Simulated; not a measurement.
How the vibrations of C change with volume

Method: DFT PBEsol, scalar-relativistic, plane waves, PAW. Plane waves to 420 eV; Γ-centred k mesh 18×18×6; Fermi-Dirac smearing of 0.15 eV. No spin polarisation. Phonons by linear response, acoustic sum rule imposed.

Relaxed structure:
```
C
1.0
     2.45881    0.00000    0.00000
    -1.22941    2.12940    0.00000
     0.00000    0.00000    8.52288
C
2
Direct
  0.33333 0.66667 0.00000
  0.66667 0.33333 0.00000
```

Without a gap, frequencies depend on the k mesh and the smearing, soft modes most. The crystal is built of layers and no dispersion correction was added, so the binding between them is poorly described, and with it their spacing and whatever depends on it.

Cells at 0.98 and 1.02 times the equilibrium volume were relaxed in shape and atoms as far as symmetry leaves them free; γ = −d ln ν / d ln V, modes matched by rank.

Task: Give the optical frequencies at Γ (cm⁻¹) at the three volumes and the mode Grüneisen parameters.

Result:
```json
{"0.98 V": "877", "V": "877", "1.02 V": "877", "γ": "0.00", "degeneracy": "1"}
{"0.98 V": "1568", "V": "1568", "1.02 V": "1568", "γ": "0.00", "degeneracy": "2"}
```

Task: What pressures hold the two strained cells, and what bulk modulus follows?

Result: 0.00 GPa at 0.98 V and 0.00 GPa at 1.02 V, so B = −dP/d ln V ≈ 0 GPa.

This form isn't the element's structure at ambient conditions. The bands only touch here, so at this level the crystal is a zero-gap semiconductor or semimetal, not an ordinary metal.

Cost: 6 runs of about 3.1 core-minutes in all, on Intel Xeon Platinum 8259CL (Skylake/Cascade Lake) (shared hosts).